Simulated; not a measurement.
# NaCl (Fm-3m): G0W0 against its settings

A 2-atom cell of NaCl (Fm-3m) from a materials database, relaxed with r2SCAN; one-shot G0W0 without spin-orbit coupling. Calculated for a static, non-magnetic cell.

```
CELL_PARAMETERS angstrom
0.00000 2.80279 2.80279
2.80279 0.00000 2.80279
2.80279 2.80279 0.00000
ATOMIC_POSITIONS crystal
Na 0.00000 0.00000 0.00000
Cl 0.50000 0.50000 0.50000
```

Gaps are read over the mesh points alone. G0W0 values are finite-basis, finite-mesh values.
```tsv
start	potentials	frequency model	mesh	empty bands	screening cutoff (eV)	Kohn-Sham gap (eV)	G0W0 gap (eV)
PBE	PAW	contour deformation	6×6×6	131	120	5.18	7.88
PBE	PAW	contour deformation	6×6×6	326	220	5.18	8.04
PBE	PAW	contour deformation	6×6×6	599	300	5.18	8.09
HSE06	PAW	contour deformation	6×6×6	326	220	6.56	8.71
r2SCAN	PAW	contour deformation	6×6×6	326	220	5.97	8.49
PBE0	PAW	contour deformation	6×6×6	326	220	7.28	8.92
PBE	PAW	Godby-Needs pole	6×6×6	326	220	5.18	8.01
PBE	PAW	contour deformation	8×8×8	71	80	5.18	7.75
PBE	norm-conserving	contour deformation	6×6×6	326	220	5.18	8.03
```

G0W0 moves the gap on the mesh from 5.18 eV (PBE) to 8.09 eV (direct at Γ). Renormalisation factors Z lie between 0.79 and 0.86.

Raising bands and cutoff together moves the gap by +0.16 eV (120 to 220 eV), then +0.05 eV (220 to 300 eV); the last step is still large, so the basis limit isn't reached. Starting from HSE06 (6.56 eV against PBE's 5.18 eV) gives 8.71 eV, +0.67 eV from G0W0@PBE at the same screening cutoff. Starting from r2SCAN (5.97 eV against PBE's 5.18 eV) gives 8.49 eV, +0.45 eV from G0W0@PBE at the same screening cutoff. Starting from PBE0 (7.28 eV against PBE's 5.18 eV) gives 8.92 eV, +0.88 eV from G0W0@PBE at the same screening cutoff. The Godby-Needs plasmon pole differs from contour deformation by -0.03 eV. Norm-conserving potentials (wave cutoff 1197 eV against 420 eV) shift the quasiparticle gap by -0.01 eV and the PBE gap by 0.00 eV. r2SCAN runs take a wave cutoff of 500 eV.

Timing: 9 timed runs behind this (inputs of 2 atoms) took 18 to 41 s of wall time each (median 21 s), on one NVIDIA H100 GPU, with 2 threads of AMD EPYC 7R13 (Zen 3). The hosts were shared, and the program was a development build.
